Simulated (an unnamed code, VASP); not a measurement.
**LiTi32O64 (interstitial Li+ along c in rutile) in two plane-wave programs**

Aim: how closely do two programs agree when they are given the same cell, functional and k mesh? The unnamed-code run is a path of several images between two structures; VASP solves one of them, and the two are compared there.

Main program and level: unnamed code; plane waves, with VASP 6.6.1 beside it; PBE.

**1. The structure**

The cell holds 97 atoms: 32 Ti, 64 O and 1 Li. Its edges and angles: a = 11.017 Å, b = 11.017 Å, c = 13.133 Å, α = 53.4°, β = 53.4°, γ = 73.2°. It derives from TiO2 (TiO2 (P4_2/mnm)). Nearest the centre at fractional (0.562, 0.813, 0.438): Li97 at 0.29 Å, O83 at 1.77 Å, O64 at 1.77 Å, O69 at 1.90 Å, O82 at 1.90 Å, Ti12 at 2.62 Å, Ti31 at 2.62 Å, O84 at 2.64 Å. The cell carries charge +1.

**2. The unnamed code: path of images, PBE**

The unnamed code runs on its default PAW (the set named soft_2) files.

With cell and atoms fixed, the geometry can't cause a difference; cores, projectors, grids and the points listed under the comparison can.

Contents of input.yaml:

```yaml
crystal:
  lattice:
    - [0.0, 9.28652924, 5.92777179]
    - [9.28652924, 0.0, 5.92777179]
    - [9.28652924, 9.28652924, 0.0]
  atoms:
    - { symbol: Ti, position: [0.012743242, 0.005370013, -0.009839462] }
    - { symbol: Ti, position: [0.25873467, 0.258799117, 0.241596492] }
    - { symbol: Ti, position: [0.128887204, 0.136667554, 0.116380947] }
    - { symbol: Ti, position: [0.379212763, 0.386203077, 0.374008726] }
    - { symbol: O, position: [-0.004249602, -0.003049438, 0.155052866] }
    - { symbol: O, position: [0.246582097, 0.244401706, 0.40529845] }
    - { symbol: O, position: [0.022147432, 0.222434428, 0.376817505] }
    - { symbol: O, position: [0.2725336, 0.469472968, 0.129509514] }
    - { symbol: O, position: [-0.008090941, -0.00255733, 0.352417894] }
    - { symbol: O, position: [0.2455177, 0.246825142, 0.101273312] }
    - { symbol: O, position: [0.214680335, 0.025520484, 0.376537908] }
    - { symbol: O, position: [0.469403976, 0.276704262, 0.12648771] }
    - { symbol: Ti, position: [-0.003849613, 0.011711805, 0.487224848] }
    - { symbol: Ti, position: [0.258753782, 0.255114455, 0.741420113] }
    - { symbol: Ti, position: [0.130484531, 0.132638945, 0.613688476] }
    - { symbol: Ti, position: [0.38154884, 0.380697631, 0.868318556] }
    - { symbol: O, position: [-0.000869676, -0.001773154, 0.653250646] }
    - { symbol: O, position: [0.246284481, 0.247699479, 0.905138169] }
    - { symbol: O, position: [0.023690974, 0.218486471, 0.878784099] }
    - { symbol: O, position: [0.274102, 0.469636063, 0.628141798] }
    - { symbol: O, position: [-0.006661796, -0.0054148, 0.854454951] }
    - { symbol: O, position: [0.248146867, 0.245882314, 0.600494249] }
    - { symbol: O, position: [0.219958413, 0.024145017, 0.87783455] }
    - { symbol: O, position: [0.469180104, 0.273321121, 0.629870552] }
    - { symbol: Ti, position: [0.004242848, 0.509407652, -0.005571968] }
    - { symbol: Ti, position: [0.247955797, 0.762648242, 0.241868173] }
    - { symbol: Ti, position: [0.136311906, 0.628795636, 0.110652537] }
    - { symbol: Ti, position: [0.367353051, 0.89360092, 0.359800607] }
    - { symbol: O, position: [-0.004236287, 0.498366876, 0.155379722] }
    - { symbol: O, position: [0.24642813, 0.746142593, 0.405188638] }
    - { symbol: O, position: [0.026639724, 0.719404363, 0.377340238] }
    - { symbol: O, position: [0.271768843, 0.970900086, 0.128189079] }
    - { symbol: O, position: [-0.005739116, 0.496654026, 0.353679305] }
    - { symbol: O, position: [0.247227619, 0.746972988, 0.099463559] }
    - { symbol: O, position: [0.219425085, 0.522695339, 0.378356602] }
    - { symbol: O, position: [0.467816351, 0.773826087, 0.128699442] }
    - { symbol: Ti, position: [0.00886275, 0.508825535, 0.490517913] }
    - { symbol: Ti, position: [0.266523423, 0.750490413, 0.736857811] }
    - { symbol: Ti, position: [0.129374102, 0.632884303, 0.619600816] }
    - { symbol: Ti, position: [0.387860572, 0.871157849, 0.875493375] }
    - { symbol: O, position: [-0.00318625, 0.495515976, 0.656240501] }
    - { symbol: O, position: [0.250346944, 0.745061528, 0.902927551] }
    - { symbol: O, position: [0.023125331, 0.71950687, 0.877524155] }
    - { symbol: O, position: [0.273392793, 0.967034537, 0.63128111] }
    - { symbol: O, position: [-0.002362397, 0.496342045, 0.85074484] }
    - { symbol: O, position: [0.24605324, 0.747006912, 0.600758752] }
    - { symbol: O, position: [0.219471881, 0.524226103, 0.878057326] }
    - { symbol: O, position: [0.474703805, 0.776667745, 0.619198779] }
    - { symbol: Ti, position: [0.506267665, 0.010054991, -0.0093279] }
    - { symbol: Ti, position: [0.75568463, 0.262522839, 0.241577831] }
    - { symbol: Ti, position: [0.637646394, 0.119574451, 0.127865618] }
    - { symbol: Ti, position: [0.882183288, 0.380871262, 0.37291876] }
    - { symbol: O, position: [0.495760116, -0.001054322, 0.152088338] }
    - { symbol: O, position: [0.744479183, 0.24351393, 0.407560541] }
    - { symbol: O, position: [0.524389294, 0.225127355, 0.376434757] }
    - { symbol: O, position: [0.774325904, 0.469881277, 0.127957642] }
    - { symbol: O, position: [0.487812373, 0.00174305, 0.349616529] }
    - { symbol: O, position: [0.746897527, 0.245743452, 0.102341095] }
    - { symbol: O, position: [0.710775113, 0.016447423, 0.3812331] }
    - { symbol: O, position: [0.968395836, 0.273633926, 0.12913016] }
    - { symbol: Ti, position: [0.491774795, 0.0179271, 0.508090907] }
    - { symbol: Ti, position: [0.761252385, 0.246404895, 0.754819008] }
    - { symbol: Ti, position: [0.630234271, 0.139862046, 0.617633271] }
    - { symbol: Ti, position: [0.88675929, 0.37891748, 0.86750283] }
    - { symbol: O, position: [0.495729264, -0.002411583, 0.656974298] }
    - { symbol: O, position: [0.74750738, 0.242077461, 0.908105896] }
    - { symbol: O, position: [0.52461995, 0.22051453, 0.877292942] }
    - { symbol: O, position: [0.7754351, 0.464840886, 0.633214953] }
    - { symbol: O, position: [0.496439163, -0.003924565, 0.852294883] }
    - { symbol: O, position: [0.748101852, 0.249302961, 0.599362186] }
    - { symbol: O, position: [0.718838195, 0.023478908, 0.877286512] }
    - { symbol: O, position: [0.972167819, 0.27217545, 0.628589704] }
    - { symbol: Ti, position: [0.512937017, 0.497928695, -0.002457662] }
    - { symbol: Ti, position: [0.767797315, 0.741759054, 0.232378805] }
    - { symbol: Ti, position: [0.620778942, 0.63824922, 0.115752583] }
    - { symbol: Ti, position: [0.869489574, 0.887640655, 0.365038439] }
    - { symbol: O, position: [0.497027436, 0.497228725, 0.156316709] }
    - { symbol: O, position: [0.751581244, 0.737928232, 0.41083567] }
    - { symbol: O, position: [0.526471258, 0.724881383, 0.379462797] }
    - { symbol: O, position: [0.76622317, 0.960739308, 0.141708133] }
    - { symbol: O, position: [0.495113203, 0.500423838, 0.351541721] }
    - { symbol: O, position: [0.747550361, 0.745731807, 0.099773734] }
    - { symbol: O, position: [0.716797998, 0.523494751, 0.378355786] }
    - { symbol: O, position: [0.975072439, 0.774465755, 0.124068491] }
    - { symbol: Ti, position: [0.499804771, 0.51671405, 0.496632509] }
    - { symbol: Ti, position: [0.75895826, 0.756827222, 0.743408998] }
    - { symbol: Ti, position: [0.643436982, 0.617382219, 0.629345103] }
    - { symbol: Ti, position: [0.889337478, 0.880794019, 0.862252033] }
    - { symbol: O, position: [0.496858332, 0.496338558, 0.656125236] }
    - { symbol: O, position: [0.745947293, 0.746462201, 0.905268023] }
    - { symbol: O, position: [0.523901124, 0.718042517, 0.879511842] }
    - { symbol: O, position: [0.773298999, 0.969067598, 0.630404169] }
    - { symbol: O, position: [0.496001023, 0.496647376, 0.852164657] }
    - { symbol: O, position: [0.748865406, 0.745966781, 0.603078289] }
    - { symbol: O, position: [0.721003613, 0.521829801, 0.879007128] }
    - { symbol: O, position: [0.970149756, 0.774553539, 0.627770416] }
    - { symbol: Li, position: [0.586616882, 0.836759297, 0.413283779] }
total_charge: 1
basis:
  ecutwfc: 420
  xc_grid: 2
hamiltonian:
  xc: pbe
kpoints:
  mp_grid: { grid: [1, 1, 1] }
scf:
  occupations: { method: fermi_dirac, width: 0.01 }
  max_iter: 120
output:
  forces: true
neb:
  images: 3
  f_tol: 0.04
  climbing: true
  initial_path: idpp
  max_iterations: 45
  order_check: false
  final_atoms:
    - { symbol: Ti, position: [-0.002650267, 0.010145571, 0.005432461] }
    - { symbol: Ti, position: [0.249460114, 0.259689969, 0.254074188] }
[... 5 atom lines left out ...]
    - { symbol: O, position: [0.272689011, 0.470051153, 0.12877436] }
[... 3 atom lines left out ...]
    - { symbol: O, position: [0.467987914, 0.275632378, 0.127103039] }
[... 1 atom line left out ...]
    - { symbol: Ti, position: [0.257764602, 0.25797742, 0.745938878] }
    - { symbol: Ti, position: [0.126939146, 0.133774675, 0.627174066] }
[... 2 atom lines left out ...]
    - { symbol: O, position: [0.246348639, 0.246031313, 0.906451743] }
    - { symbol: O, position: [0.022485025, 0.220158605, 0.87936581] }
[... 1 atom line left out ...]
    - { symbol: O, position: [-0.001589385, -0.002131833, 0.848151267] }
[... 4 atom lines left out ...]
    - { symbol: Ti, position: [0.262963379, 0.757446573, 0.244303985] }
[... 1 atom line left out ...]
    - { symbol: Ti, position: [0.38851573, 0.878364672, 0.374777034] }
    - { symbol: O, position: [-0.003091156, 0.496161405, 0.153819547] }
[... 1 atom line left out ...]
    - { symbol: O, position: [0.025465203, 0.718203697, 0.379131834] }
[... 1 atom line left out ...]
    - { symbol: O, position: [-0.003504173, 0.495678589, 0.350831938] }
    - { symbol: O, position: [0.24768661, 0.74481362, 0.101462286] }
[... 2 atom lines left out ...]
    - { symbol: Ti, position: [0.009563545, 0.499630353, 0.48661403] }
[... 1 atom line left out ...]
    - { symbol: Ti, position: [0.131559886, 0.632343045, 0.615706845] }
    - { symbol: Ti, position: [0.370552776, 0.887524691, 0.878650511] }
[... 3 atom lines left out ...]
    - { symbol: O, position: [0.272798345, 0.970229031, 0.628201102] }
[... 5 atom lines left out ...]
    - { symbol: Ti, position: [0.759915839, 0.247327455, 0.237217108] }
    - { symbol: Ti, position: [0.616680982, 0.143190804, 0.106972146] }
[... 1 atom line left out ...]
    - { symbol: O, position: [0.493747926, -0.003151709, 0.157865681] }
[... 4 atom lines left out ...]
    - { symbol: O, position: [0.743546757, 0.233769288, 0.108469475] }
[... 1 atom line left out ...]
    - { symbol: O, position: [0.96994782, 0.272728614, 0.127944044] }
[... 1 atom line left out ...]
    - { symbol: Ti, position: [0.750128445, 0.26512358, 0.738716057] }
    - { symbol: Ti, position: [0.635151455, 0.132592409, 0.616268787] }
    - { symbol: Ti, position: [0.883573268, 0.384719429, 0.862179659] }
    - { symbol: O, position: [0.491721857, -0.001286128, 0.660190167] }
[... 1 atom line left out ...]
    - { symbol: O, position: [0.524641802, 0.219950783, 0.878813533] }
[... 1 atom line left out ...]
    - { symbol: O, position: [0.496375195, -0.0016489, 0.852683531] }
    - { symbol: O, position: [0.746792624, 0.245745175, 0.602098568] }
    - { symbol: O, position: [0.71947141, 0.021447529, 0.880655861] }
[... 1 atom line left out ...]
    - { symbol: Ti, position: [0.507216084, 0.513177285, -0.014856294] }
    - { symbol: Ti, position: [0.76514772, 0.74625184, 0.23115952] }
[... 1 atom line left out ...]
    - { symbol: Ti, position: [0.892953426, 0.86680412, 0.383230578] }
[... 5 atom lines left out ...]
    - { symbol: O, position: [0.748453802, 0.741954348, 0.09937707] }
    - { symbol: O, position: [0.720051833, 0.523018836, 0.378699422] }
    - { symbol: O, position: [0.972891321, 0.772079727, 0.125932522] }
    - { symbol: Ti, position: [0.506267127, 0.506353037, 0.492531448] }
    - { symbol: Ti, position: [0.752681191, 0.760566123, 0.744109945] }
    - { symbol: Ti, position: [0.628254642, 0.638585273, 0.608244958] }
    - { symbol: Ti, position: [0.882616283, 0.885240382, 0.865862111] }
    - { symbol: O, position: [0.49682133, 0.497323491, 0.655238755] }
[... 3 atom lines left out ...]
    - { symbol: O, position: [0.49507903, 0.497761131, 0.85160805] }
    - { symbol: O, position: [0.746645376, 0.743901628, 0.601492062] }
[... 2 atom lines left out ...]
    - { symbol: Li, position: [0.711861499, 0.962098012, 0.288007147] }
```

Run with:

```console
dft run input.yaml --threads 4 --pin off --max-ram 7536MiB --backend cpu --events-out ev --progress --plain --runs-dir out
```

Numbers of over 12 decimals in the logs are rounded to 6 here.

The log of the run:

```text
Warning: neb: disabling space-group detection — the band's intermediate images generally break the endpoint symmetry, so no spatial operation reduces the k-mesh or symmetrises the density, except that a semilocal band can use its path's symmetry ahead of convergence; time reversal is kept, so that k and −k are solved as one point where they differ and the mesh holds both, and exact exchange and, on two spinor compone [...]
Engine: dft, aarch64-unknown-linux-gnu
Pseudopotentials: kind: paw
Pseudopotential: Ti, paw, valence charge 12, recommended cutoff 420 eV (normal), Ti.paw
Pseudopotential: O, paw, valence charge 6, recommended cutoff 420 eV (normal), O.paw
Pseudopotential: Li, paw, valence charge 3, recommended cutoff 420 eV (normal), Li.paw
Functional definition: PBE
  parameter kappa = 0.804
  parameter beta = 0.066725
  exchange = pbe_x(kappa = kappa, mu = beta*pi^2/3)
  correlation = pbe_c(beta = beta)
parallel-image band execution: 3 concurrent image workers
NEB image 0
Crystal: 97 atoms, lattice volume = 1022.418 Å³
Basis set: ecut = 420 eV, 19983 PW (Γ), exchange–correlation on 150×150×180 points (8 copies of the dense FFT grid, shifted against one another)
Bands: 482, of which v1, the nominal top of the filled ones, is band 385 counted from 1 (384 counted from 0)
Symmetry: 1 space group operations
k-points: 1
Non-local potential: Ti, projectors of the file, l = 0: 3, l = 1: 2, l = 2: 3, l = 3: 1
Non-local potential: O, projectors of the file, l = 0: 2, l = 1: 2, l = 2: 1
Non-local potential: Li, projectors of the file, l = 0: 3, l = 1: 2, l = 2: 1
PAW form: soft (Blöchl's): semilocal exchange-correlation on the pseudo side does not see the compensation charge
PAW one-centre angular grid: Ti, 590 points (default); XC on 64 Gauss nodes
PAW one-centre angular grid: O, 110 points (default); XC on 64 Gauss nodes
PAW one-centre angular grid: Li, 110 points (default); XC on 64 Gauss nodes
Initial density: superposition of atomic densities (neutral atoms scaled as one to the charged cell's electrons: chi_scale 0, normalization atom), corrected by the library's trained network
Initial wavefunctions: pseudopotential atomic-orbital guess
Functional: x = pbe(κ = 0.804, μ = 0.219515), c = pbe(β = 0.066725)
SCF iter   1: F=—  HF=-116652.636943 eV  |F-HF|=—  |Δ(HF+E_count)|=         —  Δρ=3.90e-3  dr2=1.30e-1  ethr=1.77e-3  ⟨swp⟩=5.0  Hψ=1742  notcnv=0  defer=27
preconditioner: auto → Resta (q_TF=auto, 2.602 Å⁻¹)  ε∞=8.7  [insulator: Δε(μ)=2.081 eV  Ē_g=9.468 eV  σ=0.010 eV  W_gap=1.00  n_scr=296 (ndim 8)  ℏωp=26.3 eV  f_vac=0.021  D(μ)=0.00/eV (n_scr^D=0)  ε∞_Penn≈8.7]
SCF iter   2: F=—  HF=-116652.622794 eV  |F-HF|=—  |Δ(HF+E_count)|=   1.41e-2  Δρ=1.95e-3  dr2=2.63e-2  ethr=1.69e-5  ⟨swp⟩=3.0  Hψ=953  notcnv=0  defer=84
SCF iter   3: F=—  HF=-116652.626024 eV  |F-HF|=—  |Δ(HF+E_count)|=   3.23e-3  Δρ=9.46e-4  dr2=1.01e-2  ethr=3.42e-6  ⟨swp⟩=4.0  Hψ=674  notcnv=0  defer=84
SCF iter   4: F=—  HF=-116652.626956 eV  |F-HF|=—  |Δ(HF+E_count)|=   9.32e-4  Δρ=3.31e-4  dr2=1.37e-3  ethr=1.31e-6  ⟨swp⟩=2.0  Hψ=602  notcnv=0  defer=84
SCF iter   5: F=—  HF=-116652.627183 eV  |F-HF|=—  |Δ(HF+E_count)|=   2.28e-4  Δρ=2.11e-4  dr2=4.23e-4  ethr=1.78e-7  ⟨swp⟩=3.0  Hψ=649  notcnv=0  defer=84
SCF iter   6: F=—  HF=-116652.627239 eV  |F-HF|=—  |Δ(HF+E_count)|=   5.58e-5  Δρ=7.08e-5  dr2=5.50e-5  ethr=5.49e-8  ⟨swp⟩=2.0  Hψ=590  notcnv=0  defer=84
SCF iter   7: F=—  HF=-116652.628171 eV  |F-HF|=—  |Δ(HF+E_count)|=   9.31e-4  Δρ=4.10e-5  dr2=1.95e-5  ethr=7.15e-9  ⟨swp⟩=2.0  Hψ=738  notcnv=0  defer=84
SCF iter   8: F=—  HF=-116652.628172 eV  |F-HF|=—  |Δ(HF+E_count)|=   1.16e-6  Δρ=1.60e-5  dr2=2.56e-6  ethr=2.53e-9  ⟨swp⟩=2.0  Hψ=609  notcnv=0  defer=84
SCF iter   9: F=—  HF=-116652.628173 eV  |F-HF|=—  |Δ(HF+E_count)|=   8.52e-7  Δρ=6.55e-6  dr2=4.54e-7  ethr=3.33e-10  ⟨swp⟩=2.0  Hψ=643  notcnv=0  defer=84
SCF iter  10: F=-116652.628173 eV  HF=-116652.628173 eV  |F-HF|=1.82e-8  |Δ(HF+E_count)|=   1.23e-7  Δρ=2.76e-6  dr2=7.91e-8  ethr=1.30e-11  ⟨swp⟩=4.0  Hψ=1445  notcnv=0
SCF 1 converged in 10 iterations: F = -116652.628173 eV  dr2 = 7.91e-8
  greatest PAW one-centre occupation: 1.000 electrons in one spin orbital (limit 2), on the Li atom at site 96 (counted from 0), in its partial waves of l = 0
NSCF: frozen V_eff on 1 k-points
NEB image 4
[...]
backward barrier = 0.049582 eV
  lagrangian_above_aufbau_ev (what the smearing adds, to first order; not taken off the barriers): saddle image -0.000000 eV, end points -0.000000 and -0.000000 eV
  climbing image's point = of an order that was not read
  energies are F+E_penalty+E_count in eV, relative to image 0
  image     s (Å)  Δ vs image 0  max|band force component| (eV/Å)
      0    0.0000      0.000000                                 —
      1    0.4954      0.024867                          3.902e-2
  *   2    0.9877      0.049163                          1.761e-2
      3    1.5058      0.022466                          2.237e-2
      4    2.0248     -0.000419                                 —
  climbing-image geometry (image 2):
  cell:  # Å, volume = 1022.4176 Å³
    - [0.0, 9.28652924, 5.92777179]
    - [9.28652924, 0.0, 5.92777179]
    - [9.28652924, 9.28652924, 0.0]
  atoms:
    - { symbol: Ti, position: [0.00150345, 0.00989911, -3.4561739974152926e-5] }
    - { symbol: Ti, position: [0.257980, 0.258560, 0.246906] }
    - { symbol: Ti, position: [0.134358, 0.134447, 0.118026] }
    - { symbol: Ti, position: [0.381616, 0.386368, 0.370503] }
    - { symbol: O, position: [-0.00648588, -0.00586137, 0.158997] }
    - { symbol: O, position: [0.245833, 0.243115, 0.407828] }
    - { symbol: O, position: [0.023359, 0.220851, 0.378062] }
    - { symbol: O, position: [0.272130, 0.468588, 0.130804] }
    - { symbol: O, position: [-0.00561801, -0.00154909, 0.353100] }
    - { symbol: O, position: [0.246481, 0.247083, 0.101689] }
    - { symbol: O, position: [0.216943, 0.023151, 0.378358] }
    - { symbol: O, position: [0.469717, 0.274674, 0.126538] }
    - { symbol: Ti, position: [0.00513715, 0.00918405, 0.494472] }
    - { symbol: Ti, position: [0.259253, 0.256686, 0.744323] }
    - { symbol: Ti, position: [0.130699, 0.133723, 0.620800] }
    - { symbol: Ti, position: [0.383887, 0.380294, 0.869190] }
    - { symbol: O, position: [-0.00233973, -0.00312321, 0.654414] }
    - { symbol: O, position: [0.246026, 0.245878, 0.906721] }
    - { symbol: O, position: [0.021763, 0.219351, 0.880203] }
    - { symbol: O, position: [0.273615, 0.469484, 0.629407] }
    - { symbol: O, position: [-0.00598283, -0.00278071, 0.852433] }
    - { symbol: O, position: [0.246421, 0.246596, 0.602699] }
    - { symbol: O, position: [0.216696, 0.022460, 0.881821] }
    - { symbol: O, position: [0.468773, 0.272710, 0.630080] }
    - { symbol: Ti, position: [0.00623274, 0.509555, -0.010372] }
    - { symbol: Ti, position: [0.260287, 0.759257, 0.242426] }
    - { symbol: Ti, position: [0.136424, 0.631350, 0.111473] }
    - { symbol: Ti, position: [0.377806, 0.888330, 0.367598] }
    - { symbol: O, position: [-0.00365149, 0.496731, 0.154218] }
    - { symbol: O, position: [0.247300, 0.744765, 0.405464] }
    - { symbol: O, position: [0.024506, 0.719783, 0.379087] }
    - { symbol: O, position: [0.271191, 0.968477, 0.130747] }
    - { symbol: O, position: [-0.0071408, 0.495989, 0.353194] }
    - { symbol: O, position: [0.246605, 0.745664, 0.100990] }
    - { symbol: O, position: [0.218522, 0.522346, 0.378340] }
    - { symbol: O, position: [0.470359, 0.773757, 0.127313] }
    - { symbol: Ti, position: [0.00866292, 0.507831, 0.486379] }
    - { symbol: Ti, position: [0.265843, 0.751615, 0.738646] }
    - { symbol: Ti, position: [0.129554, 0.634560, 0.616555] }
    - { symbol: Ti, position: [0.376248, 0.883078, 0.878293] }
[...]
- { symbol: Ti, position: [0.510503, 0.00633398, -0.00781703] }
    - { symbol: Ti, position: [0.759950, 0.251401, 0.238583] }
    - { symbol: Ti, position: [0.629151, 0.136492, 0.112384] }
    - { symbol: Ti, position: [0.883344, 0.380869, 0.364712] }
[...]
- { symbol: Ti, position: [0.492812, 0.018324, 0.508109] }
    - { symbol: Ti, position: [0.758725, 0.255526, 0.741058] }
    - { symbol: Ti, position: [0.631919, 0.137733, 0.615188] }
    - { symbol: Ti, position: [0.884412, 0.384388, 0.863034] }
[...]
- { symbol: Ti, position: [0.509396, 0.510154, -0.012005] }
    - { symbol: Ti, position: [0.768395, 0.742799, 0.230790] }
    - { symbol: Ti, position: [0.633070, 0.626493, 0.112348] }
    - { symbol: Ti, position: [0.886720, 0.878819, 0.371952] }
[...]
- { symbol: Ti, position: [0.501115, 0.516357, 0.493828] }
    - { symbol: Ti, position: [0.755762, 0.760885, 0.741128] }
    - { symbol: Ti, position: [0.638135, 0.628030, 0.616313] }
    - { symbol: Ti, position: [0.887399, 0.882512, 0.864973] }
    - { symbol: O, position: [0.496458, 0.495576, 0.656410] }
    - { symbol: O, position: [0.746823, 0.745611, 0.903991] }
    - { symbol: O, position: [0.523696, 0.720437, 0.878501] }
    - { symbol: O, position: [0.772299, 0.970160, 0.629632] }
    - { symbol: O, position: [0.494551, 0.497473, 0.852456] }
    - { symbol: O, position: [0.746128, 0.746214, 0.602333] }
    - { symbol: O, position: [0.718426, 0.521326, 0.879487] }
    - { symbol: O, position: [0.969009, 0.773922, 0.627794] }
    - { symbol: Li, position: [0.645571, 0.895817, 0.354368] }
```

It took 11 min on 4 threads of Arm Neoverse V1, shared host; peak memory 4.5 GiB.

Reading the cycles: dr2 is the Hartree energy of the density residual (eV), the measure of convergence; HF is the Harris–Foulkes estimate of the energy, which meets the free energy F at convergence.

(Continued in part 2 of 2.)

[Lines on the potential files, build, host, timing and source positions are cut from VASP's logs without a mark.]

[Logs are printed without paths, hosts, clocks, repeated set-up lines and the standing remarks that a program may print on its own settings, such as how far it seeks lower states.]

[Hosts, paths, dates, database ids (printed as entryN), source tags and the programs' standing remarks are cut or masked in the printed files.]

[VASP runs that did not converge can be left out without a line of their own.]
